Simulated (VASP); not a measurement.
# TiS (P-6m2) in VASP: notebook

Runs on TiS. Level: PBE. Tasks: relaxation of shape and atoms at fixed volume, single point.

Program: VASP 6.6.1. These are calculated values, not measurements. Logs are shortened: lines on timing, memory, paths and dates and some standing lists are left out, and cuts for length are marked.

## Step 1: The crystal as given

It takes space group P-6m2 (No. 187, hexagonal). Conventional cell: a = 3.195 Å, b = 3.195 Å, c = 3.165 Å, α = 90.00°, β = 90.00°, γ = 120.00°. Ti (site symmetry -6m2) has 6 S at 2.43 Å as nearest neighbours. Around S (site symmetry -6m2) lie 6 Ti at 2.43 Å.

The cell comes from a database or a generator and needn't be the stable form of this composition.

## Step 2: Relaxation of shape and atoms at fixed volume, PBE

INCAR

```
PREC = Accurate
ENCUT = 600
EDIFF = 1E-6
ISMEAR = 0
SIGMA = 0.1
LREAL = F
LASPH = T
NELM = 100
ALGO = Fast
ISIF = 4
LWAVE = F
LCHARG = F
GGA = PE
IBRION = 2
NSW = 50
EDIFFG = -0.01
```

KPOINTS

```
Automatic mesh
0
Gamma
  15 15 14
```

POSCAR

```
TiS
1.0
    3.1952606793      0.0000000000      0.0000000000
   -1.5976303397      2.7671769200      0.0000000000
    0.0000000000      0.0000000000      3.1652051615
Ti S
1 1
Direct
    0.6666666667      0.3333333333      0.0000000000
    0.0000000000      0.0000000000      0.5000000000
```

Potentials or basis: VASP PAW PBE potentials, release 64 (Ti_sv, S).

Run with:

```sh
$ cat potpaw_PBE.64/Ti_sv/POTCAR potpaw_PBE.64/S/POTCAR > POTCAR
$ mpirun -np 1 vasp_std > vasp.out
```

OUTCAR:

```text
PREC = Accurate
   ENCUT = 600
   EDIFF = 1E-6
   ISMEAR = 0
   LREAL = F
   LASPH = T
   NELM = 100
   ISIF = 4
   GGA = PE
   IBRION = 2
   NSW = 50
   EDIFFG = -0.01

 ion  position               nearest neighbor table
   1  0.667  0.333  0.000-   2 2.43   2 2.43   2 2.43   2 2.43   2 2.43   2 2.43
   2  0.000  0.000  0.500-   1 2.43   1 2.43   1 2.43   1 2.43   1 2.43   1 2.43

  LATTYP: Found a hexagonal cell.
 ALAT       =     3.1952606793
 C/A-ratio  =     0.9905937196

  Lattice vectors:

 A1 = (   3.1952606793,   0.0000000000,   0.0000000000)
 A2 = (  -1.5976303397,   2.7671769200,   0.0000000000)
 A3 = (   0.0000000000,   0.0000000000,   3.1652051615)

Analysis of symmetry for initial positions (statically):
=====================================================================
 Subroutine PRICEL returns:
 Original cell was already a primitive cell.

 Routine SETGRP: Setting up the symmetry group for a
 hexagonal supercell.

 Subroutine GETGRP returns: Found 12 space group operations
 (whereof 12 operations were pure point group operations)
 out of a pool of 24 trial point group operations.

The static configuration has the point symmetry D_3h.

Analysis of symmetry for dynamics (positions and initial velocities):
=====================================================================
 Subroutine PRICEL returns:
 Original cell was already a primitive cell.

 Routine SETGRP: Setting up the symmetry group for a
 hexagonal supercell.

 Subroutine GETGRP returns: Found 12 space group operations
 (whereof 12 operations were pure point group operations)
 out of a pool of 24 trial point group operations.

The dynamic configuration has the point symmetry D_3h.

 Subroutine INISYM returns: Found 12 space group operations
 (whereof 12 operations are pure point group operations),
 and found     1 'primitive' translations

----------------------------------------------------------------------------------------

                                     Primitive cell

  volume of cell :      27.9863

  direct lattice vectors                    reciprocal lattice vectors
     3.195260679  0.000000000  0.000000000     0.312963511  0.180689567  0.000000000
    -1.597630340  2.767176920  0.000000000     0.000000000  0.361379134  0.000000000
     0.000000000  0.000000000  3.165205161     0.000000000  0.000000000  0.315935287

  length of vectors
     3.195260679  3.195260679  3.165205161     0.361379134  0.361379134  0.315935287

  position of ions in fractional coordinates (direct lattice)
     0.666666667  0.333333333  0.000000000
     0.000000000  0.000000000  0.500000000

  ion indices of the primitive-cell ions
   primitive index   ion index
                 1           1
                 2           2

----------------------------------------------------------------------------------------

 KPOINTS: Automatic mesh

Automatic generation of k-mesh.
 Grid dimensions read from file:
 generate k-points for:   15   15   14

 Generating k-lattice:

  Cartesian coordinates                     Fractional coordinates (reciprocal lattice)
     0.020864234  0.012045971  0.000000000     0.066666667  0.000000000  0.000000000
     0.000000000  0.024091942  0.000000000     0.000000000  0.066666667  0.000000000
     0.000000000  0.000000000  0.022566806     0.000000000  0.000000000  0.071428571

  Length of vectors
     0.024091942  0.024091942  0.022566806

  Shift w.r.t. Gamma in fractional coordinates (k-lattice)
     0.000000000  0.000000000  0.000000000

 Subroutine IBZKPT returns following result:
[... 63 lines left out ...]
   EFERMI =   0.00;   METHOD = LEGACY
   ISMEAR =     0;   SIGMA  =   0.10  broadening in eV -4-tet -1-fermi 0-gaus
   EFERMI_NEDOS =   21; number of points for ismear=-14 and -15
   IALGO  =     68    algorithm
   IMIX   =      4    mixing-type and parameters
     AMIX     =   0.40;   BMIX     =  1.00
     AMIX_MAG =   1.60;   BMIX_MAG =  1.00
  volume/ion in A,a.u.               =      13.99        94.43
  Fermi-wavevector in a.u.,A,eV,Ry     =   1.413136  2.670440 27.170201  1.996953
  Thomas-Fermi vector in A             =   2.534813
   LORBIT       =      0    0 simple, 1 ext, 2 COOP (PROOUT), +10 PAW based schemes
   GGA     = PE    functional components
   LHFCALC =     F    Hartree Fock is set to
   AEXX    =    0.0000 exact exchange contribution
   IVDW    =     0    specifies the selected vdW correction
   LEPSILON=     F    determine dielectric tensor
   LRPA    =     F    only Hartree local field effects (RPA)
 conjugate gradient relaxation of ions
 non-spin polarized calculation
 RMM-DIIS sequential band-by-band and
 Gauss-broadening in eV      SIGMA  =   0.10
  energy-cutoff  :      600.00
  volume of cell :       27.99
 maximum number of plane-waves:       960
 NGX is ok and might be reduce to    28
   NGX = 13   NGY = 13   NGZ = 13

--------------------------------------- Ionic step        1  -------------------------------------------

 number of electron      18.0000001 magnetization

 Free energy of the ion-electron system (eV)
  ---------------------------------------------------
  ext. energy  EPLUGINS =         0.00000000
  ---------------------------------------------------
  free energy    TOTEN  =       -14.86482319 eV

  energy without entropy =      -14.86345709  energy(sigma->0) =      -14.86414014

------------------------ aborting loop because EDIFF is reached ----------------------------------------

  FORCE on cell =-STRESS in cart. coord.  units (eV):
  Direction    XX          YY          ZZ          XY          YZ          ZX
  --------------------------------------------------------------------------------------
  -------------------------------------------------------------------------------------
  Total        1.6723701      1.6723701      1.9101303     -0.0000000     -0.0000000      0.0000000
  in kB       95.7409823     95.7409823    109.3524425     -0.0000000     -0.0000000      0.0000000
  external PRESSURE =     100.2781357 kB  Pullay stress =       0.0000000 kB

 VOLUME and BASIS-vectors are now :
 -----------------------------------------------------------------------------
  energy-cutoff  :      600.00
  volume of cell :       27.99
      direct lattice vectors                 reciprocal lattice vectors
     3.195260679  0.000000000  0.000000000     0.312963511  0.180689567  0.000000000
    -1.597630340  2.767176920  0.000000000     0.000000000  0.361379134  0.000000000
     0.000000000  0.000000000  3.165205161     0.000000000  0.000000000  0.315935287

 POSITION                                       TOTAL-FORCE (eV/Angst)
 -----------------------------------------------------------------------------------
      1.59763      0.92239      0.00000        -0.000000     -0.000000      0.000000
      0.00000      0.00000      1.58260         0.000000      0.000000      0.000000
 -----------------------------------------------------------------------------------
    total drift:                               -0.000000      0.000000      0.000000

  FREE ENERGIE OF THE ION-ELECTRON SYSTEM (eV)
  ---------------------------------------------------
  free  energy   TOTEN  =       -14.8648231923 eV

  energy  without entropy=      -14.8634570851  energy(sigma->0) =      -14.86414014

--------------------------------------- Ionic step        2  -------------------------------------------

 number of electron      18.0000001 magnetization

 Free energy of the ion-electron system (eV)
  ---------------------------------------------------
  ext. energy  EPLUGINS =         0.00000000
  ---------------------------------------------------
  free energy    TOTEN  =       -14.86530991 eV

  energy without entropy =      -14.86397028  energy(sigma->0) =      -14.86464010

 E-fermi :  10.5995     XC(G=0): -12.0407

 val. band max:       10.5819125355   @ k =   0.3333   0.3333   0.0000
 cond. band min:      10.6034457896   @ k =   0.0667  -0.0000   0.4286
 fundamental gap:      0.0215332541
 Fermi energy:        10.5995472568

 k-point     1 :       0.0000    0.0000    0.0000
  band No.  band energies     occupation
      1     -46.5033      2.00000
      2     -22.8388      2.00000
      3     -22.6359      2.00000
      4     -22.6359      2.00000
      5      -5.4852      2.00000
      6       7.4554      2.00000
      7       7.4554      2.00000
      8       7.7915      2.00000
      9       8.2658      2.00000
     10      12.0234      0.00000
     11      12.0235      0.00000
     12      13.4706      0.00000
     13      13.4717      0.00000
[... 354 lines left out ...]
  band No.  band energies     occupation
      1     -46.4708      2.00000
      2     -22.8735      2.00000
      3     -22.7975      2.00000
      4     -22.7525      2.00000
      5      -3.3877      2.00000
      6       3.2910      2.00000
      7       5.5533      2.00000
      8       6.7074      2.00000
      9      10.3295      1.99987
     10      10.8276      0.00126
     11      12.1920      0.00000
     12      12.6350      0.00000
     13      14.9748      0.00000

 [... further k-points ...]

------------------------ aborting loop because EDIFF is reached ----------------------------------------

  FORCE on cell =-STRESS in cart. coord.  units (eV):
  Direction    XX          YY          ZZ          XY          YZ          ZX
  --------------------------------------------------------------------------------------
  -------------------------------------------------------------------------------------
  Total        1.7157648      1.7157648      1.7376993     -0.0000000      0.0000000      0.0000000
  in kB       98.2252734     98.2252734     99.4809936     -0.0000000      0.0000000      0.0000000
  external PRESSURE =      98.6438468 kB  Pullay stress =       0.0000000 kB

 VOLUME and BASIS-vectors are now :
 -----------------------------------------------------------------------------
  energy-cutoff  :      600.00
  volume of cell :       27.99
      direct lattice vectors                 reciprocal lattice vectors
     3.189163948 -0.000000000  0.000000000     0.313561804  0.181034992 -0.000000000
    -1.594581974  2.761896996 -0.000000000     0.000000000  0.362069984  0.000000000
     0.000000000 -0.000000000  3.177318588     0.000000000  0.000000000  0.314730793

 POSITION                                       TOTAL-FORCE (eV/Angst)
 -----------------------------------------------------------------------------------
      1.59458      0.92063     -0.00000        -0.000000      0.000000      0.000000
      0.00000     -0.00000      1.58866         0.000000     -0.000000      0.000000
 -----------------------------------------------------------------------------------
    total drift:                               -0.000000      0.000000      0.000000

  FREE ENERGIE OF THE ION-ELECTRON SYSTEM (eV)
  ---------------------------------------------------
  free  energy   TOTEN  =       -14.8653099102 eV

  energy  without entropy=      -14.8639702819  energy(sigma->0) =      -14.86464010

 reached required accuracy - stopping structural energy minimisation
```

Wall time 2.4 min (1 thread of Intel Xeon 6975P-C (Granite Rapids), shared host); peak memory 0.24 GiB.

Results:

- Free energy: -14.8653 eV
- Energy gained by relaxing: 0.2 meV/atom
- Ionic steps: 2
- Pressure after relaxing: 9.9 GPa
- Band gap on the k mesh: none (metal or under the smearing width)

Step by step:
```tsv
step	energy change (eV)	largest force (eV/Å)	pressure (GPa)	volume (Å³)
1	0.0000	0.0000	10.03	27.99
2	-0.0005	0.0000	9.86	27.99
```

Final structure:
```
Ti S
1.0
     3.18916    0.00000    0.00000
    -1.59458    2.76190    0.00000
     0.00000    0.00000    3.17732
Ti S
1 1
Direct
  0.66667 0.33333 0.00000
  0.00000 0.00000 0.50000
```

## Step 3: Single point, PBE

This run uses another cell than the first one, of 13.10 Å³/atom, 0.936 times its volume.

INCAR

```
PREC = Accurate
ENCUT = 520
EDIFF = 1E-7
ISMEAR = 0
SIGMA = 0.1
LREAL = False
LASPH = True
NELM = 100
ALGO = Normal
ISIF = 2
LWAVE = False
LCHARG = False
GGA = PE
NBANDS = 16
```

KPOINTS

```
regular mesh
0
Gamma
  15 15 14
```

POSCAR

```
TiS
1.0
    3.1066206330      0.0000000000      0.0000000000
   -1.5533103165      2.6904123881      0.0000000000
    0.0000000000      0.0000000000      3.1346772298
Ti S
1 1
Direct
    0.6666666667      0.3333333333      0.0000000000
    0.0000000000      0.0000000000      0.5000000000
```

Potentials or basis: VASP PAW PBE potentials, release 64 (Ti_sv, S).

Run with:

```sh
$ cat potpaw_PBE.64/Ti_sv/POTCAR potpaw_PBE.64/S/POTCAR > POTCAR
$ mpirun -np 1 vasp_std > vasp.out
```

OUTCAR:

```text
PREC = Accurate
   ENCUT = 520
   EDIFF = 1E-7
   ISMEAR = 0
   LREAL = False
   LASPH = True
   NELM = 100
   ISIF = 2
   GGA = PE

 ion  position               nearest neighbor table
   1  0.667  0.333  0.000-   2 2.38   2 2.38   2 2.38   2 2.38   2 2.38   2 2.38
   2  0.000  0.000  0.500-   1 2.38   1 2.38   1 2.38   1 2.38   1 2.38   1 2.38

  LATTYP: Found a hexagonal cell.
 ALAT       =     3.1066206330
 C/A-ratio  =     1.0090312272

  Lattice vectors:

 A1 = (   3.1066206330,   0.0000000000,   0.0000000000)
 A2 = (  -1.5533103165,   2.6904123881,   0.0000000000)
 A3 = (   0.0000000000,   0.0000000000,   3.1346772298)

Analysis of symmetry for initial positions (statically):
=====================================================================
 Subroutine PRICEL returns:
 Original cell was already a primitive cell.

 Routine SETGRP: Setting up the symmetry group for a
 hexagonal supercell.

 Subroutine GETGRP returns: Found 12 space group operations
 (whereof 12 operations were pure point group operations)
 out of a pool of 24 trial point group operations.

The static configuration has the point symmetry D_3h.

[... 162 lines left out ...]
 E-fermi :  11.4526     XC(G=0): -12.3829

 val. band max:       11.4400049835   @ k =   0.3333   0.2667   0.0000
 cond. band min:      11.4729425128   @ k =   0.0667   0.0000   0.4286
 fundamental gap:      0.0329375293
 Fermi energy:        11.4525566341

 k-point     1 :       0.0000    0.0000    0.0000
  band No.  band energies     occupation
      1     -45.4726      2.00000
      2     -21.8275      2.00000
      3     -21.5843      2.00000
      4     -21.5843      2.00000
      5      -4.9958      2.00000
      6       8.3418      2.00000
[... 433 lines left out ...]
      3     -21.7705      2.00000
      4     -21.7390      2.00000
      5      -2.5912      2.00000
      6       3.8442      2.00000
[... 8 lines left out ...]
     15      21.4025      0.00000
     16      22.1907      0.00000

 [... further k-points ...]

------------------------ aborting loop because EDIFF is reached ----------------------------------------

  FORCE on cell =-STRESS in cart. coord.  units (eV):
  Direction    XX          YY          ZZ          XY          YZ          ZX
  --------------------------------------------------------------------------------------
  -------------------------------------------------------------------------------------
  Total        3.8038690      3.8038690      3.8263949      0.0000000     -0.0000000      0.0000000
  in kB      232.6142033    232.6142033    233.9917066      0.0000000     -0.0000000      0.0000000
  external PRESSURE =     233.0733711 kB  Pullay stress =       0.0000000 kB

 VOLUME and BASIS-vectors are now :
 -----------------------------------------------------------------------------
  energy-cutoff  :      520.00
  volume of cell :       26.20
      direct lattice vectors                 reciprocal lattice vectors
     3.106620633  0.000000000  0.000000000     0.321893182  0.185845115  0.000000000
    -1.553310316  2.690412388  0.000000000     0.000000000  0.371690230  0.000000000
     0.000000000  0.000000000  3.134677230     0.000000000  0.000000000  0.319012111

 POSITION                                       TOTAL-FORCE (eV/Angst)
 -----------------------------------------------------------------------------------
      1.55331      0.89680      0.00000        -0.000000     -0.000000      0.000000
      0.00000      0.00000      1.56734         0.000000      0.000000      0.000000
 -----------------------------------------------------------------------------------
    total drift:                               -0.000000      0.000000      0.000000

  FREE ENERGIE OF THE ION-ELECTRON SYSTEM (eV)
  ---------------------------------------------------
  free  energy   TOTEN  =       -14.6831326627 eV

  energy  without entropy=      -14.6820095039  energy(sigma->0) =      -14.68257108
```

OSZICAR:

```text
N       E                     dE             d eps       ncg     rms          rms(c)
DAV:   1     0.155302361977E+03    0.15530E+03   -0.94654E+03  6920   0.133E+03
DAV:   2    -0.328209271249E+01   -0.15858E+03   -0.15238E+03  7448   0.354E+02
DAV:   3    -0.158696412502E+02   -0.12588E+02   -0.12474E+02 12544   0.885E+01
DAV:   4    -0.162674560297E+02   -0.39781E+00   -0.39769E+00  7432   0.135E+01
DAV:   5    -0.162795704771E+02   -0.12114E-01   -0.12114E-01 10232   0.210E+00    0.152E+01
DAV:   6    -0.147026996144E+02    0.15769E+01   -0.63377E+00  8760   0.309E+01    0.623E+00
DAV:   7    -0.146848192181E+02    0.17880E-01   -0.31955E-01  7824   0.660E+00    0.435E+00
DAV:   8    -0.146849251514E+02   -0.10593E-03   -0.72337E-02  9728   0.240E+00    0.137E+00
DAV:   9    -0.146827061591E+02    0.22190E-02   -0.10434E-02  7816   0.111E+00    0.300E-01
DAV:  10    -0.146831979938E+02   -0.49183E-03   -0.15731E-03  7776   0.399E-01    0.187E-01
DAV:  11    -0.146831327385E+02    0.65255E-04   -0.31426E-04  7688   0.164E-01    0.214E-02
DAV:  12    -0.146831325639E+02    0.17462E-06   -0.98405E-06  9096   0.258E-02    0.244E-02
DAV:  13    -0.146831326246E+02   -0.60649E-07   -0.13483E-06  7600   0.104E-02    0.299E-03
DAV:  14    -0.146831326627E+02   -0.38165E-07   -0.45244E-08  5608   0.235E-03
   1 F= -.14683133E+02 E0= -.14682571E+02  d E =-.112316E-02
```

stdout:

```text
POSCAR found type information on POSCAR TiS
 POSCAR found :  2 types and       2 ions
 scaLAPACK will be used
 LDA part: xc-table for (Slater+PW92), standard interpolation
 POSCAR, INCAR and KPOINTS ok, starting setup
 FFT: planning ... GRIDC
 FFT: planning ... GRID_SOFT
 FFT: planning ... GRID
 WAVECAR not read
 entering main loop
```

It took 23 s on 1 thread of Intel Xeon 6975P-C (Granite Rapids), shared host; peak memory 0.2 GiB.

Results:

```
Free energy            : -14.6831 eV
Pressure               : 23.3 GPa
Band gap on the k mesh : none (metal or under the smearing width)
```

Caveat: so large a pressure means that the cell lies far from this level's equilibrium, or that cutoff or potentials fall short.
